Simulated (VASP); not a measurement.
Write the native input for VASP 6.6.1 that does the following.

```yaml
Task: electric field gradients
Functional: r2SCAN
Potentials_or_basis: VASP PAW PBE potentials, release 64 (Sc_sv, As)
Cutoff: 520 eV
k_mesh: 10 × 10 × 10
Occupations: fermi-dirac, width 0.03 eV
Spin: no spin polarisation
Dipole_correction: no
Further_INCAR_settings: ALGO = Normal; EDIFF = 1e-08; NBANDS = 15
```

Crystal: ScAs.

```
CELL_PARAMETERS angstrom
0.00000 2.74350 2.74350
2.74350 0.00000 2.74350
2.74350 2.74350 0.00000
ATOMIC_POSITIONS crystal
Sc 0.00000 0.00000 0.00000
As 0.50000 0.50000 0.50000
```

These files were run (other wordings do the same):

POSCAR

```
ScAs
1.0
    0.0000000000      2.7435000000      2.7435000000
    2.7435000000      0.0000000000      2.7435000000
    2.7435000000      2.7435000000      0.0000000000
Sc As
1 1
Direct
    0.0000000000      0.0000000000      0.0000000000
    0.5000000000      0.5000000000      0.5000000000
```

INCAR.step1

```
SYSTEM = ScAs
PREC     = Accurate       ! precision mode
ENCUT    = 520            ! plane-wave cutoff, eV
ISMEAR   = -1             ! smearing method
SIGMA    = 0.03           ! smearing width, eV
LREAL    = .False.        ! projectors in reciprocal space
LASPH    = .True.         ! aspherical terms in the spheres
NELM     = 60             ! most SCF steps
NBANDS   = 15             ! bands
GGA      = PE             ! functional
ALGO     = Normal         ! electronic algorithm
EDIFF    = 1E-4           ! SCF threshold, eV
LWAVE    = .True.         ! write WAVECAR
LCHARG   = .False.        ! write CHGCAR
```

INCAR.step2

```
SYSTEM = ScAs
PREC     = Accurate       ! precision mode
ENCUT    = 520            ! plane-wave cutoff, eV
EDIFF    = 1E-8           ! SCF threshold, eV
ISMEAR   = -1             ! smearing method
SIGMA    = 0.03           ! smearing width, eV
LREAL    = .False.        ! projectors in reciprocal space
LASPH    = .True.         ! aspherical terms in the spheres
NELM     = 60             ! most SCF steps
ALGO     = Normal         ! electronic algorithm
ISIF     = 2              ! what is computed and relaxed
LWAVE    = .False.        ! write WAVECAR
LCHARG   = .False.        ! write CHGCAR
METAGGA  = R2SCAN         ! meta-GGA
LMIXTAU  = .True.       
LEFG     = .True.       
NBANDS   = 15             ! bands
ISTART   = 1
```

KPOINTS

```
Automatic mesh
0
Gamma
  10 10 10
  0 0 0
```

Potentials or basis: VASP PAW PBE potentials, release 64 (Sc_sv, As).

Run with:

```sh
$ cat potpaw_PBE.64/Sc_sv/POTCAR potpaw_PBE.64/As/POTCAR > POTCAR
$ cp INCAR.step1 INCAR
$ mpirun -np 1 vasp_std > vasp.out
$ cp INCAR.step2 INCAR
$ mpirun -np 1 vasp_std > vasp.out
```

It gave:

* Pressure: -0.2 GPa
* Band gap on the k mesh: none (metal or under the smearing width)

Caveat: the PAW data sets were made with another functional, which shifts forces and pressure a little.

Run time: 110 s on 1 thread of Intel(R) Xeon(R) 6975P-C (Granite Rapids), on a shared host, peak memory 0.18 GiB.
